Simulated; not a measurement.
**InGa$_{3}$N$_{4}$: the gap against volume**

InGa$_{3}$N$_{4}$, P3m1, a = 3.304 Å, c = 10.831 Å. The structure is a Materials Project entry; whether it is the stable form wasn't checked. The program: PBE, PAW, 420 eV, Γ-centred 12×12×4 mesh on 8 atoms, Gaussian smearing 0.02 eV; no spin polarisation. Shape and atoms are relaxed at each volume; x = ln(V/V0) with V0 = 12.796 Å³/atom. The gap is read at the mesh points alone.

```
      x gap y (eV)
-0.1278       1.010
-0.0943       0.910
-0.0619       0.807
-0.0305       0.701
 0.0000       0.593
 0.0296       0.483
 0.0583       0.373
 0.0953           ?
```

Fit a straight line to the other rows, give the volume deformation potential of the gap and its pressure coefficient, and predict the missing gap. B0 = 153.4 GPa.

Means x = -0.03237, y = 0.69671; Σ(Δx)² = 0.02693, ΣΔxΔy = -0.09231; the slope is their ratio. y = 0.5857 − 3.428 x. The slope is the deformation potential a = dE_g/d ln V = -3.43 eV, and dE_g/dP = −a/B0 = 22.3 meV/GPa. With a term in x² added, the coefficient of x becomes -3.621, 6 % more, which shows how far this figure hangs on the form. At x = 0.0953 the fit asked for gives 0.259 eV. The run gave 0.226 eV, so the fit is 0.033 eV too high, 4.2 % of the span of the series, against an rms of 0.009 eV on the fitted rows. The row lies outside the fitted range. With a term in x² added, a fit to the same known rows predicts 0.223 eV, so most of the miss is curvature that the known rows already hold.

Semilocal functionals give gaps under the measured ones; changes of the gap mostly carry over better.

Wall-clock times with 8 atoms in the input, where recorded: PBE fixed-volume relaxation (7 runs), 51 to 99 s each; PBE cell relaxation, 76 s. They ran on 2 threads of Arm Neoverse V1. Launch command: `dft run input.yaml --threads 2 --pin off --max-ram 5120MiB --backend cpu --events-out ev --progress --plain --runs-dir out`. Each time covers all that its run computed. The hosts were shared, and the program was a development build.
